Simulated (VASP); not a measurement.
Runs of VASP 6.6.1 on ScF3. It takes space group Pm-3m (No. 221, cubic). The conventional cell has a = 4.012 Å, b = 4.012 Å, c = 4.012 Å, α = 90.00°, β = 90.00°, γ = 90.00°. Around Sc (site symmetry m-3m) lie 6 F at 2.01 Å. F (site symmetry 4/mmm) is surrounded by 2 Sc at 2.01 Å. 

| task | level | cell | k mesh | cutoff (eV) | smearing | grid for exact exchange (PRECFOCK) | exchange at q = 0 | share of exact exchange | gap on the mesh (eV) | pressure (GPa) | relaxed volume (Å³/atom) |
| --- | --- | --- | --- | --- | --- | --- | --- | --- | --- | --- | --- |
| relaxation of cell and atoms | PBE+TS | relaxed | 7 × 7 × 7 | 600 | fermi-dirac 0.05 eV | - | - | - | 6.16 | 0.0 | 16.74 |
| relaxation of cell and atoms | PBEsol+D3(BJ) | relaxed | 7 × 7 × 7 | 600 | fermi-dirac 0.05 eV | - | - | - | 6.30 | 0.1 | - |
| single point | PBE | as given | 7 × 7 × 7 | 520 | gaussian 0.024 eV | - | - | - | 6.35 | 4.2 | - |
| relaxation of cell and atoms | PBE+rVV10 | relaxed | 7 × 7 × 7 | 600 | fermi-dirac 0.05 eV | - | - | - | 6.17 | 0.0 | 16.70 |
| relaxation of cell and atoms | PBE+D3 | relaxed | 7 × 7 × 7 | 600 | fermi-dirac 0.05 eV | - | - | - | 6.17 | 0.0 | 16.70 |
| relaxation of cell and atoms | PBE+D3(BJ) | relaxed | 7 × 7 × 7 | 600 | fermi-dirac 0.05 eV | - | - | - | 6.18 | 0.0 | 16.67 |
| band structure | PBE-EpsX | as given | 4 × 4 × 4 | 520 | fermi-dirac 0.05 eV | Fast | default | 0.4466 | - | (a) | - |
| relaxation of cell and atoms | PBEsol+D3 | relaxed | 7 × 7 × 7 | 600 | fermi-dirac 0.05 eV | - | - | - | (b) | -0.2 | 16.25 |

Alike in all rows: potentials or basis VASP PAW PBE potentials, release 64 (Sc_sv, F); no spin polarisation.

Question: Fill in the values left out.

Answer: (a) 1.0; (b) 6.27.

Caveats: an odd mesh through Γ misses points on the zone boundary, where band edges often lie (some runs); the PAW data sets were made with another functional, which shifts forces and pressure a little (some runs); the relaxation stopped at its first step, so nothing moved (some runs); an unscreened hybrid on a path of extra k points without a Coulomb cutoff has errors near the mesh points, so the bands along the path aren't reliable (some runs).

Cost: 8 timed runs behind this (inputs of 4 atoms) took 28 s to 32 min of wall time each (median 63 s), on one MPI rank of Intel Xeon Platinum 8488C (Sapphire Rapids). For example: PBE single point, 28 s; PBEsol+D3(BJ) cell relaxation, 29 s; PBEsol+D3 cell relaxation, 40 s; PBE+D3 cell relaxation, 62 s; PBE+D3(BJ) cell relaxation, 66 s; PBE-EpsX band structure, 32 min. Launch command: `mpirun -np 1 vasp_std > vasp.out`. This isn't a like-for-like benchmark. The hosts were shared, so the times are rough.
